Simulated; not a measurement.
# CaF2: energy along a strain

CaF2, P4/mmm, a = 3.750 Å, c = 3.023 Å (as given, not relaxed at this level: -3.3 GPa). This isn't the usual stable structure of the compound. The program: r2SCAN, PAW, 500 eV, Γ-centred 6×6×8 mesh on 3 atoms, Gaussian smearing 0.05 eV; no spin polarisation. Cell vectors (Å): 3.750 0.000 0.000; 0.000 3.750 0.000; 0.000 0.000 3.023. The cell is strained by x per cent times the pattern (0 0 0 0 1 0) in the order xx yy zz yz xz xy (engineering shears), with fractional coordinates held. y is the free energy over the start, V0 = 14.167 Å³/atom. Symmetry makes y even in x.

```
x (%) y (meV/atom)
-4.00             ?
-2.00          0.20
 0.00          0.00
 0.50          0.01
 1.00          0.05
 1.50          0.12
 2.50          0.32
 3.00          0.47
 3.50          0.63
```

Problem. Fit y = c2 x² + c4 x⁴ to the other rows, get the stiffness along the pattern, and predict the missing energy.

Solution. Least squares on the rows shown. y = 0.05133 x² + 2.388×10⁻⁵ x⁴. The clamped-ion stiffness p·C·p = 2 × 0.5133 eV × 160.2 / 14.167 Å³ = 11.6 GPa, which is C55 in these axes (second derivative at the start, which stands under stress). With a term in x⁶ added, the coefficient of x² becomes 0.04920, 4 % less, which shows how far this figure hangs on the form. At x = -4.00 the fit asked for gives 0.83 meV/atom. The run gave 0.84 meV/atom, so the fit is 0.01 meV/atom too low, a small miss on the scale of the series.

Cost: 9 runs of about 1.3 core-minutes in all, on Arm Neoverse V2 (shared hosts).